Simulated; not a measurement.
Th: from pressures at one cell to lattice constants

Space group Fm-3m (No. 225). a = 5.084 Å, b = 5.084 Å, c = 5.084 Å, α = 90.00°, β = 90.00°, γ = 90.00°
```csv
atom,site,symmetry,x,y,z
Th,4a,m-3m,0.0000,0.0000,0.0000
```

The runs use the primitive cell with vectors (0.000, 2.542, 2.542), (2.542, 0.000, 2.542), (2.542, 2.542, 0.000) Å, to which the k mesh refers.

It takes space group Fm-3m (No. 225, cubic). Conventional cell: a = 5.084 Å, b = 5.084 Å, c = 5.084 Å, α = 90.00°, β = 90.00°, γ = 90.00°. Around Th (site symmetry m-3m) lie 12 Th at 3.60 Å.

The cell is COD entry 9008485, as deposited and not checked against the literature; nothing was relaxed.

No spin–orbit coupling, which matters for the heavy atoms here.

All-electron LAPW, scalar-relativistic.

Numerical set-up: a Γ-centred 14×14×14 k mesh, Fermi–Dirac smearing of 0.05 eV, basis error target 1 meV/atom, no spin polarisation.

With PBE, a Birch–Murnaghan fit over five volumes gives V0 = 32.12 Å³/atom, B0 = 58.8 GPa and B0′ = 4.17. At the listed cell (32.86 Å³/atom) the functionals give these pressures:

```tsv
functional	P (GPa)
PBE	-1.28
LDA	-5.83
PBEsol	-4.41
r²SCAN	-1.36
```

Question: Taking the stiffness at this cell, B = B0 + B0′P = 53.4 GPa, to hold for all functionals, estimate each one's zero-pressure volume for this shape.

Answer: Murnaghan's form from the cell, V0 = V (1 − B0′P/B)^(−1/B0′), gives PBEsol 30.61, r²SCAN 32.07 Å³/atom, against 32.12 for PBE; in length, PBEsol -1.6 %, r²SCAN 0.0 % from PBE. Each functional's own stiffness differs, by 20 to 30 % at times, and the shifts of volume are uncertain by as much. LDA lies too far from zero pressure for this estimate.

Question: A second PBEsol run at V/V(cell) = 0.96 gives -2.27 GPa. Use both PBEsol points to improve its estimate.

Answer: The mean modulus over that step is −ΔP/Δln V = 52 GPa. A Murnaghan curve with the same B0′ through both points has B0 = 66 GPa and V0 = 30.40 Å³/atom, which replaces the first estimate of 30.61.

Question: A second r²SCAN run at V/V(cell) = 1.04 gives -3.30 GPa. Use both r²SCAN points to improve its estimate.

Answer: The mean modulus over that step is −ΔP/Δln V = 49 GPa. A Murnaghan curve with the same B0′ through both points has B0 = 59 GPa and V0 = 32.08 Å³/atom, which confirms the first estimate of 32.07.

Run times: 10 timed runs behind this took 7.5 to 13 s of wall time each (median 10 s), on one thread (processor not recorded). The program was a development build.
